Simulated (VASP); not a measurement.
# RbCl (P4/mmm) in VASP: further runs

The runs below take RbCl through single point, with r2SCAN.

All numbers are computed with VASP 6.6.1; they aren't measurements. Logs are shortened: lines on timing, memory, paths and dates and some standing lists are left out, and cuts for length are marked.

## 1. The cell of the first run

It takes space group P4/mmm (No. 123, tetragonal). Conventional cell: a = 3.936 Å, b = 3.936 Å, c = 3.897 Å, α = 90.00°, β = 90.00°, γ = 90.00°. Around Rb (site symmetry 4/mmm) lie 8 Cl at 3.40 Å and 2 Rb at 3.90 Å. Cl (site symmetry 4/mmm) is surrounded by 8 Rb at 3.40 Å and 2 Cl at 3.90 Å.

Measurements of this composition are mostly on another form, of space group No. 225.

## 2. Single point, r2SCAN (strain -0.0100 x Voigt [0, 1, 0, 0, 0, 0], atoms carried along)

Contents of POSCAR:

```
RbCl
1.0
    3.9359705100      0.0000000000      0.0000000000
    0.0000000000      3.8966108049      0.0000000000
    0.0000000000      0.0000000000      3.9359705100
Rb Cl
1 1
Direct
    0.0000000000      0.0000000000      0.0000000000
    0.5000000000      0.5000000000      0.5000000000
```

Contents of INCAR.step1:

```
SYSTEM = RbCl
PREC = Accurate ; ENCUT = 520
ISMEAR = 0 ; SIGMA = 0.05
LREAL = .FALSE. ; LASPH = .TRUE.
NELM = 100 ; NBANDS = 15
GGA = PE ; ALGO = Normal
EDIFF = 1E-4 ; LWAVE = .TRUE.
LCHARG = .FALSE.
```

Contents of INCAR.step2:

```
SYSTEM = RbCl
PREC = Accurate ; ENCUT = 520
EDIFF = 1E-7 ; ISMEAR = 0
SIGMA = 0.05 ; LREAL = .FALSE.
LASPH = .TRUE. ; NELM = 100
ALGO = Normal ; ISIF = 2
LWAVE = .FALSE. ; LCHARG = .TRUE.
METAGGA = R2SCAN ; LMIXTAU = .TRUE.
LELF = .TRUE. ; LVHAR = .TRUE.
NBANDS = 15 ; ISTART = 1
```

Contents of KPOINTS:

```
Automatic mesh
0
G
  6 6 6
  0 0 0
```

Potentials or basis: VASP PAW PBE potentials, release 64 (Rb_sv, Cl).

On the command line:

```sh
$ cat potpaw_PBE.64/Rb_sv/POTCAR potpaw_PBE.64/Cl/POTCAR > POTCAR
$ cp INCAR.step1 INCAR
$ mpirun -np 1 vasp_std > vasp.out
$ cp INCAR.step2 INCAR
$ mpirun -np 1 vasp_std > vasp.out
```

OUTCAR:

```text
SYSTEM = RbCl
   PREC = Accurate
   ENCUT = 520
   EDIFF = 1E-7
   ISMEAR = 0
   LREAL = .FALSE.
   LASPH = .TRUE.
   NELM = 100
   ISIF = 2
   METAGGA = R2SCAN
   ISTART = 1

 ion  position               nearest neighbor table
   1  0.000  0.000  0.000-   2 3.40   2 3.40   2 3.40   2 3.40   2 3.40   2 3.40   2 3.40   2 3.40

   2  0.500  0.500  0.500-   1 3.40   1 3.40   1 3.40   1 3.40   1 3.40   1 3.40   1 3.40   1 3.40

  LATTYP: Found a simple tetragonal cell.
 ALAT       =     3.9359705100
 C/A-ratio  =     0.9900000000

  Lattice vectors:

 A1 = (  -3.9359705100,   0.0000000000,   0.0000000000)
 A2 = (   0.0000000000,   0.0000000000,   3.9359705100)
 A3 = (   0.0000000000,   3.8966108049,   0.0000000000)

Analysis of symmetry for initial positions (statically):
=====================================================================
 Subroutine PRICEL returns:
 Original cell was already a primitive cell.

 Routine SETGRP: Setting up the symmetry group for a
 simple tetragonal supercell.

 Subroutine GETGRP returns: Found 16 space group operations
 (whereof 16 operations were pure point group operations)
 out of a pool of 16 trial point group operations.

The static configuration has the point symmetry D_4h.

Analysis of symmetry for dynamics (positions and initial velocities):
=====================================================================
 Subroutine PRICEL returns:
 Original cell was already a primitive cell.

 Routine SETGRP: Setting up the symmetry group for a
 simple tetragonal supercell.

 Subroutine GETGRP returns: Found 16 space group operations
 (whereof 16 operations were pure point group operations)
 out of a pool of 16 trial point group operations.

The dynamic configuration has the point symmetry D_4h.

 Subroutine INISYM returns: Found 16 space group operations
 (whereof 16 operations are pure point group operations),
 and found     1 'primitive' translations

----------------------------------------------------------------------------------------

                                     Primitive cell

  volume of cell :      60.3658

  direct lattice vectors                    reciprocal lattice vectors
     3.935970510  0.000000000  0.000000000     0.254066944  0.000000000  0.000000000
     0.000000000  3.896610805  0.000000000     0.000000000  0.256633277  0.000000000
     0.000000000  0.000000000  3.935970510     0.000000000  0.000000000  0.254066944

  length of vectors
     3.935970510  3.896610805  3.935970510     0.254066944  0.256633277  0.254066944

  position of ions in fractional coordinates (direct lattice)
     0.000000000  0.000000000  0.000000000
[... 82 lines left out ...]
   IBRION =     -1    ionic relax: 0-MD 1-quasi-New 2-CG
   NFREE  =      0    steps in history (QN), initial steepest desc. (CG)
   ISIF   =      2    stress and relaxation
   ISYM   =      2    0-nonsym 1-usesym 2-fastsym
   POTIM  = 0.5000    time-step for ionic-motion
   TEBEG  =    0.0;   TEEND  =   0.0 temperature during run
   PSTRESS=    0.0 pullay stress
   NELECT =      16.0000    total number of electrons
   NUPDOWN=      -1.0000    fix difference up-down
   EMIN   =  10.00;   EMAX   =-10.00  energy-range for DOS
[... 5 lines left out ...]
     AMIX     =   0.40;   BMIX     =  1.00
     AMIX_MAG =   1.60;   BMIX_MAG =  1.00
  volume/ion in A,a.u.               =      30.18       203.68
  Fermi-wavevector in a.u.,A,eV,Ry     =   1.051602  1.987239 15.046221  1.105866
  Thomas-Fermi vector in A             =   2.186651
   LORBIT       =      0    0 simple, 1 ext, 2 COOP (PROOUT), +10 PAW based schemes
   METAGGA = R2SCAN    functional components
   LHFCALC =     F    Hartree Fock is set to
   AEXX    =    0.0000 exact exchange contribution
   IVDW    =     0    specifies the selected vdW correction
   LEPSILON=     F    determine dielectric tensor
   LRPA    =     F    only Hartree local field effects (RPA)
 non-spin polarized calculation
 Gauss-broadening in eV      SIGMA  =   0.05
  energy-cutoff  :      520.00
  volume of cell :       60.37
 maximum number of plane-waves:      1654
 NGX is ok and might be reduce to    30
   NGX = 15   NGY = 15   NGZ = 15

 number of electron      15.9999997 magnetization

 Free energy of the ion-electron system (eV)
  ---------------------------------------------------
  ext. energy  EPLUGINS =         0.00000000
  ---------------------------------------------------
  free energy    TOTEN  =       -24.34231856 eV

  energy without entropy =      -24.34231856  energy(sigma->0) =      -24.34231856

 E-fermi :  -0.7514     XC(G=0):  -8.6412

 val. band max:       -1.0690871323   @ k =   0.5000   0.0000   0.5000
 cond. band min:       4.7027303139   @ k =   0.0000   0.0000   0.0000
 fundamental gap:      5.7718174462
 Fermi energy:        -0.7513790453

 k-point     1 :       0.0000    0.0000    0.0000
  band No.  band energies     occupation
      1     -26.3860      2.00000
      2     -14.0587      2.00000
      3      -9.7583      2.00000
      4      -9.7583      2.00000
      5      -9.7448      2.00000
      6      -1.2041      2.00000
      7      -1.2041      2.00000
      8      -1.1581      2.00000
      9       4.7027      0.00000
     10       5.6716      0.00000
     11       5.7154      0.00000
     12      10.6780      0.00000
     13      10.7731      0.00000
     14      10.7731      0.00000
[... 401 lines left out ...]
      2     -13.9184      2.00000
      3     -10.0781      2.00000
      4      -9.9927      2.00000
      5      -9.7802      2.00000
      6      -2.0235      2.00000
      7      -1.8791      2.00000
      8      -1.4756      2.00000
      9       6.9484      0.00000
     10       7.5823      0.00000
     11       8.6883      0.00000
     12       8.8183      0.00000
     13       9.4073      0.00000
     14       9.7802      0.00000
     15      12.9246      0.00000

 [... further k-points ...]
[... 5 lines left out ...]
  --------------------------------------------------------------------------------------
  -------------------------------------------------------------------------------------
  Total        0.0132876      0.1519773      0.0132876      0.0000000     -0.0000000      0.0000000
  in kB        0.3526692      4.0336545      0.3526692      0.0000000     -0.0000000      0.0000000
  external PRESSURE =       1.5796643 kB  Pullay stress =       0.0000000 kB

 VOLUME and BASIS-vectors are now :
 -----------------------------------------------------------------------------
  energy-cutoff  :      520.00
  volume of cell :       60.37
      direct lattice vectors                 reciprocal lattice vectors
     3.935970510  0.000000000  0.000000000     0.254066944  0.000000000  0.000000000
     0.000000000  3.896610805  0.000000000     0.000000000  0.256633277  0.000000000
     0.000000000  0.000000000  3.935970510     0.000000000  0.000000000  0.254066944

 POSITION                                       TOTAL-FORCE (eV/Angst)
 -----------------------------------------------------------------------------------
      0.00000      0.00000      0.00000         0.000000      0.000000      0.000000
      1.96799      1.94831      1.96799         0.000000      0.000000      0.000000
 -----------------------------------------------------------------------------------
    total drift:                                0.000000      0.000000     -0.000000

  FREE ENERGIE OF THE ION-ELECTRON SYSTEM (eV)
  ---------------------------------------------------
  free  energy   TOTEN  =       -24.3423185568 eV

  energy  without entropy=      -24.3423185568  energy(sigma->0) =      -24.34231856
```

Run time: 78 s. Hardware: 1 thread of AMD EPYC 9R45 (Zen 5), shared host; peak memory 0.16 GiB.

What came out:

```yaml
Free_energy: -24.3423 eV
Pressure: 0.2 GPa
Band_gap_on_the_k_mesh: 5.77 eV, indirect (least direct gap 5.86 eV)
```

Caveat: the PAW data sets were made with another functional, which shifts forces and pressure a little. A k mesh can miss the band edges.

## 3. Single point, r2SCAN (strain +0.0150 x Voigt [0, 1, 0, 0, 0, 0], atoms carried along)

POSCAR: that of step 2 with these lines changed.

```diff
@@ -3,3 +3,3 @@
     3.9359705100      0.0000000000      0.0000000000
-    0.0000000000      3.8966108049      0.0000000000
+    0.0000000000      3.9950100676      0.0000000000
     0.0000000000      0.0000000000      3.9359705100
```

Contents of INCAR.step1:

```
PREC = Accurate
ENCUT = 520
ISMEAR = 0
SIGMA = 0.05
LREAL = F
LASPH = T
NELM = 100
NBANDS = 15
GGA = PE
ALGO = Normal
EDIFF = 1E-4
LWAVE = T
LCHARG = F
```

Contents of INCAR.step2:

```
PREC = Accurate
ENCUT = 520
EDIFF = 1E-7
ISMEAR = 0
SIGMA = 0.05
LREAL = F
LASPH = T
NELM = 100
ALGO = Normal
ISIF = 2
LWAVE = F
LCHARG = F
METAGGA = R2SCAN
LMIXTAU = T
NBANDS = 15
ISTART = 1
```

Contents of KPOINTS:

```
regular mesh
0
Gamma
  6 6 6
```

Potentials or basis: VASP PAW PBE potentials, release 64 (Rb_sv, Cl).

On the command line:

```sh
$ cat potpaw_PBE.64/Rb_sv/POTCAR potpaw_PBE.64/Cl/POTCAR > POTCAR
$ cp INCAR.step1 INCAR
$ mpirun -np 1 vasp_std > vasp.out
$ cp INCAR.step2 INCAR
$ mpirun -np 1 vasp_std > vasp.out
```

It took 72 s on 1 thread of AMD EPYC 9R45 (Zen 5), shared host; peak memory 0.15 GiB.

It converged, with:

* Free energy: -24.3412 eV
* Pressure: -0.4 GPa
* Band gap on the k mesh: 5.66 eV, indirect (least direct gap 5.75 eV)

Stress tensor (GPa, compression positive):
```
-0.17  0.00  0.00
 0.00 -0.71  0.00
 0.00  0.00 -0.17
```

Levels at points of the mesh, in eV from the valence-band top:
| k point | band 6 | band 7 | band 8 | band 9 | band 10 | band 11 |
| --- | --- | --- | --- | --- | --- | --- |
| (0.00, 0.00, 0.00) | -0.16 | -0.09 | -0.09 | 5.66 | 6.76 | 6.82 |
| (0.50, 0.00, 0.00) | -1.49 | -0.26 | -0.18 | 8.15 | 8.83 | 8.99 |
| (0.00, 0.50, 0.00) | -1.49 | -0.20 | -0.20 | 8.11 | 8.72 | 8.96 |
| (0.50, 0.50, 0.00) | -0.87 | -0.84 | 0.00 | 6.81 | 7.65 | 9.58 |
| (0.50, 0.00, 0.50) | -0.86 | -0.86 | -0.06 | 6.85 | 7.51 | 9.46 |
| (0.50, 0.50, 0.50) | -1.22 | -1.22 | -1.20 | 10.25 | 10.34 | 10.34 |

Caveat: the PAW data sets were made with another functional, which shifts forces and pressure a little. A k mesh can miss the band edges.

## 4. Single point, r2SCAN (strain +0.0050 x Voigt [0, 1, 0, 0, 0, 0], atoms carried along)

POSCAR: that of step 3 with these lines changed.

```diff
@@ -3,3 +3,3 @@
     3.9359705100      0.0000000000      0.0000000000
-    0.0000000000      3.9950100676      0.0000000000
+    0.0000000000      3.9556503626      0.0000000000
     0.0000000000      0.0000000000      3.9359705100
```

Contents of INCAR.step1:

```
SYSTEM = RbCl
PREC = Accurate
ENCUT = 520
ISMEAR = 0
SIGMA = 0.05
LREAL = .FALSE.
LASPH = .TRUE.
NELM = 100
NBANDS = 15
GGA = PE
ALGO = Normal
EDIFF = 1E-4
LWAVE = .TRUE.
LCHARG = .FALSE.
```

Contents of INCAR.step2:

```
SYSTEM = RbCl
PREC = Accurate
ENCUT = 520
EDIFF = 1E-7
ISMEAR = 0
SIGMA = 0.05
LREAL = .FALSE.
LASPH = .TRUE.
NELM = 100
ALGO = Normal
ISIF = 2
LWAVE = .FALSE.
LCHARG = .FALSE.
METAGGA = R2SCAN
LMIXTAU = .TRUE.
NBANDS = 15
ISTART = 1
```

Contents of KPOINTS:

```
regular mesh
0
G
  6 6 6
  0 0 0
```

On the command line:

```sh
$ cat potpaw_PBE.64/Rb_sv/POTCAR potpaw_PBE.64/Cl/POTCAR > POTCAR
$ cp INCAR.step1 INCAR
$ mpirun -np 1 vasp_std > vasp.out
$ cp INCAR.step2 INCAR
$ mpirun -np 1 vasp_std > vasp.out
```

It took 75 s on 1 thread of AMD EPYC 9R45 (Zen 5), shared host; peak memory 0.16 GiB.

The run converged. Its results:

| Quantity | Value |
| --- | --- |
| Free energy | -24.3429 eV |
| Pressure | -0.2 GPa |
| Band gap on the k mesh | 5.72 eV, indirect (least direct gap 5.81 eV) |

Stress tensor (GPa, compression positive):
```
-0.09  0.00  0.00
 0.00 -0.27  0.00
 0.00  0.00 -0.09
```

Levels at points of the mesh, in eV from the valence-band top:
| k point | band 5 | band 6 | band 7 | band 8 | band 9 | band 10 | band 11 | band 12 |
| --- | --- | --- | --- | --- | --- | --- | --- | --- |
| (0.00, 0.00, 0.00) | -8.69 | -0.12 | -0.09 | -0.09 | 5.72 | 6.78 | 6.81 | 11.77 |
| (0.50, 0.00, 0.00) | -8.62 | -1.50 | -0.22 | -0.19 | 8.17 | 8.88 | 9.06 | 10.50 |
| (0.00, 0.50, 0.00) | -8.63 | -1.50 | -0.20 | -0.20 | 8.15 | 8.84 | 9.05 | 10.51 |
| (0.50, 0.50, 0.00) | -8.58 | -0.86 | -0.85 | 0.00 | 6.84 | 7.65 | 9.60 | 9.62 |
| (0.50, 0.00, 0.50) | -8.58 | -0.85 | -0.85 | -0.02 | 6.86 | 7.60 | 9.55 | 9.55 |
| (0.50, 0.50, 0.50) | -9.00 | -1.22 | -1.22 | -1.22 | 10.35 | 10.38 | 10.38 | 10.49 |

Caveat: the PAW data sets were made with another functional, which shifts forces and pressure a little. A k mesh can miss the band edges.

## 5. Summary

```csv
cell,gap on the mesh (eV),pressure (GPa)
"strain -0.0100 x Voigt [0, 1, 0, 0, 0, 0], atoms carried along",5.77,0.2
"strain +0.0150 x Voigt [0, 1, 0, 0, 0, 0], atoms carried along",5.66,-0.4
"strain +0.0050 x Voigt [0, 1, 0, 0, 0, 0], atoms carried along",5.72,-0.2
```

Alike in all rows: task single point; level r2SCAN; potentials or basis VASP PAW PBE potentials, release 64 (Rb_sv, Cl); no spin polarisation; k mesh 6 × 6 × 6; cutoff (eV) 520; smearing gaussian 0.05 eV.

Caveats: the PAW data sets were made with another functional, which shifts forces and pressure a little.

Total energies depend on the potentials used, so only differences within one code and one set of settings carry meaning.
